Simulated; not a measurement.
Wanted: the native input for a run.

| Item | Value |
| --- | --- |
| Task | relaxation of cell and atoms |
| Functional | PBEsol |
| Potentials or basis | built-in PAW |
| Cutoff | 420 eV (not typed: the program's choice for these potentials) |
| k mesh | 8 × 8 × 8 |
| Occupations | fermi-dirac, width 0.05 eV |
| Spin | no spin polarisation |
| Target pressure | 30 GPa |
| Target pressure (GPa) | 30 |

Crystal: TiPt.

```xyz
2
Lattice="3.1920 0.0000 0.0000 0.0000 3.1920 0.0000 0.0000 0.0000 3.1920" Properties=species:S:1:pos:R:3 pbc="T T T"
Pt    0.0000    0.0000    0.0000
Ti    1.5960    1.5960    1.5960
```

The input as run:

input.yaml

```yaml
crystal:
  lattice:
    - [3.192, 0.0, 0.0]
    - [0.0, 3.192, 0.0]
    - [0.0, 0.0, 3.192]
  atoms:
    - { symbol: Pt, position: [0.0, 0.0, 0.0] }
    - { symbol: Ti, position: [0.5, 0.5, 0.5] }
hamiltonian:
  xc: pbesol
  pseudopotentials: { kind: paw }
kpoints:
  mp_grid: { grid: [8, 8, 8] }
scf:
  occupations: { method: fermi_dirac, width: 0.05 }
output:
  forces: true
  stress: true
  eigenvalues: true
relax:
  f_tol: 0.01
  max_steps: 40
  cell: { stress_tol: 0.05, p_target: 30.0 }
```

Potentials or basis: built-in PAW.

Run with:

```bash
$ dft run input.yaml --threads 2 --pin off --max-ram 5632MiB --backend cpu --events-out ev --progress --plain --runs-dir out
```

It gave:

```
Relaxed volume                                         : 13.81 Å³/atom
Relaxed cell                                           : a = 3.023 Å, b = 3.023 Å, c = 3.023 Å, α = 90.00°, β = 90.00°, γ = 90.00°
Space group after relaxing (to 0.05 Å)                 : Pm-3m (No. 221)
Energy change on relaxing (the enthalpy is what falls) : +120.3 meV/atom
Ionic steps                                            : 5
Pressure after relaxing                                : 30.0 GPa
Band gap on the k mesh                                 : none (metal or under the smearing width)
```

Caveat: the volume moved by over 15 %; the plane-wave basis is chosen anew once the cell has moved, so the energies of steps on either side of that aren't comparable; the PAW data sets come from PBE, with cores solved anew for the run's functional, which leaves a small shift of forces and pressure.

Run time: 5.2 s on 2 threads of Arm Neoverse V1, with other jobs on the host, peak memory 0.32 GiB.
